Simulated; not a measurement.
Input for the program (plane-wave DFT, PAW):

```yaml
crystal:
  lattice:
    - [0.0, 2.1878617423, 2.1878617423]
    - [2.1878617423, 0.0, 2.1878617423]
    - [2.1878617423, 2.1878617423, 0.0]
  atoms:
    - { symbol: Ti, position: [0.0, 0.0, 0.0] }
    - { symbol: C, position: [0.5, 0.5, 0.5] }
basis:
  ecutwfc: 420
kpoints:
  mp_grid: { grid: [16, 16, 16] }
hamiltonian:
  xc: pbe
scf:
  occupations: { method: gaussian, width: 0.1 }
output:
  forces: true
  stress: true
  eigenvalues: true
```

Command:
```bash
dft run input.yaml --threads 1 --pin off --max-ram 2560MiB --backend cpu --events-out ev --progress --plain --runs-dir out
```

The calculation used an electronic-structure code, DFT PBE, scalar-relativistic, plane waves, PAW.

From the run's log, abridged:

```
Pseudopotentials: kind: paw
Pseudopotential: Ti, paw, valence charge 12, recommended cutoff 420 eV (normal)
Pseudopotential: C, paw, valence charge 4, recommended cutoff 420 eV (normal)
Functional definition: PBE
Crystal: 2 atoms, lattice volume = 20.945 Å³
Basis set: ecut = 420 eV, 411 PW (Γ), exchange–correlation on 48×48×48 points (8 copies of the dense FFT grid, shifted against one another)
Bands: 12, of which v1, the nominal top of the filled ones, is band 8 counted from 1 (7 counted from 0)
Symmetry: 48 space group operations
Space group: Fm-3m (ITA 225), of the structure as read, at distance tolerance 2.8e-5 Å
k-points: 145 of 4096
Initial density: superposition of atomic densities (neutral atoms: chi_scale 0, normalization atom), corrected by the library's trained network
Initial wavefunctions: pseudopotential atomic-orbital guess
Functional: x = pbe(κ = 0.804, μ = 0.21951497), c = pbe(β = 0.06672455)
SCF iter   1: F=—  HF=-2752.259166 eV  |F-HF|=—  |Δ(HF+E_count)|=         —  Δρ=3.62e-3  dr2=1.67e-3  ethr=1.77e-3  ⟨swp⟩=4.2  Hψ=8647  notcnv=0
SCF iter   2: F=—  HF=-2752.258731 eV  |F-HF|=—  |Δ(HF+E_count)|=   4.34e-4  Δρ=2.23e-3  dr2=7.40e-4  ethr=1.04e-5  ⟨swp⟩=1.0  Hψ=2902  notcnv=0
SCF iter   3: F=—  HF=-2752.258665 eV  |F-HF|=—  |Δ(HF+E_count)|=   6.67e-5  Δρ=1.58e-4  dr2=2.11e-6  ethr=4.62e-6  ⟨swp⟩=2.0  Hψ=1968  notcnv=0
SCF iter   4: F=—  HF=-2752.258668 eV  |F-HF|=—  |Δ(HF+E_count)|=   3.44e-6  Δρ=1.87e-5  dr2=5.15e-8  ethr=1.32e-8  ⟨swp⟩=2.9  Hψ=2857  notcnv=0
SCF iter   5: F=-2752.258668 eV  HF=-2752.258668 eV  |F-HF|=6.51e-10  |Δ(HF+E_count)|=   8.07e-9  Δρ=3.05e-6  dr2=1.41e-9  ethr=3.22e-10  ⟨swp⟩=2.1  Hψ=2287  notcnv=0
SCF iter   6: F=-2752.258668 eV  HF=-2752.258668 eV  |F-HF|=1.09e-10  |Δ(HF+E_count)|=  5.50e-11  Δρ=8.79e-7  dr2=1.06e-10  ethr=8.83e-12  ⟨swp⟩=1.6  Hψ=5054  notcnv=0
SCF 1 converged in 6 iterations: F = -2752.258668 eV  dr2 = 1.06e-10
SCF converged after 6 iterations
Free energy (F): -2752.258668 eV
Harris-Foulkes:  -2752.258668 eV  (|F-HF|=1.09e-10)
Internal energy: -2752.256575 eV  (E = F + TS)
E sigma→0 (E₀):  -2752.257622 eV
Entropy (-TS):   -0.002093 eV (-1.046 meV/atom)
Fermi energy:    14.172765 eV
--- Per-component energies (eV) ---
  E_band       = -119.327135
  E_kinetic    = 360.472302
  E_local      = -793.653894  (includes V_loc(G=0)·N_el)
  E_nonlocal   = 31.834712
  E_hartree    = 320.150406
  E_xc         = -146.870065
  E_vxc        = -183.360710  (∫ρ·V_xc dr)
  E_paw        = -1145.027191  (= ΣΔE_a)
  E_vpaw       = -174.920156  (= ΣTr[D̂ρ^β])
  E_aug_tail   = 0.000149  (compensation charges beyond the density's cutoff)
  E_ewald      = -1379.162994
  E_smearing   = -0.002093  (= −TS)
--- Forces (eV/Å), atoms counted from 1 ---
  atom   1  Ti     0.00000000     0.00000000     0.00000000
  atom   2  C      0.00000000     0.00000000     0.00000000
--- Stress (GPa, compression-positive) ---
       -6.952494       0.000000       0.000000
        0.000000      -6.952494       0.000000
        0.000000       0.000000      -6.952494
  P = ⅓ Tr σ = -6.9525 GPa (-69.525 kbar)
--- Band table (eV; the first three rows and the last of 145) ---
  k-point 0: bands = ["-42.4606", "-18.5080", "-18.5080", "-18.5080", "1.9186", "14.8636", "14.8636", "14.8636", "15.8143", "15.8143", "15.8143", "15.8360"]
  k-point 1: bands = ["-42.4582", "-18.5255", "-18.5096", "-18.5096", "2.0040", "14.4307", "14.6580", "14.6580", "15.1806", "15.1806", "16.0420", "16.7984"]
  k-point 2: bands = ["-42.4513", "-18.5751", "-18.5144", "-18.5144", "2.2550", "13.5713", "13.9095", "13.9095", "15.2608", "15.2608", "16.3537", "17.8248"]
  k-point 144: bands = ["-42.3757", "-18.7793", "-18.7793", "-18.6656", "4.7374", "11.0941", "11.0941", "11.5415", "16.8720", "16.8720", "17.5609", "19.0483"]
```

Self-consistency was reached.

Time: 2.3 s on 1 thread of Intel(R) Xeon(R) Platinum 8259CL CPU @ 2.50GHz (Skylake/Cascade Lake), on a shared host, peak memory 0.39 GiB.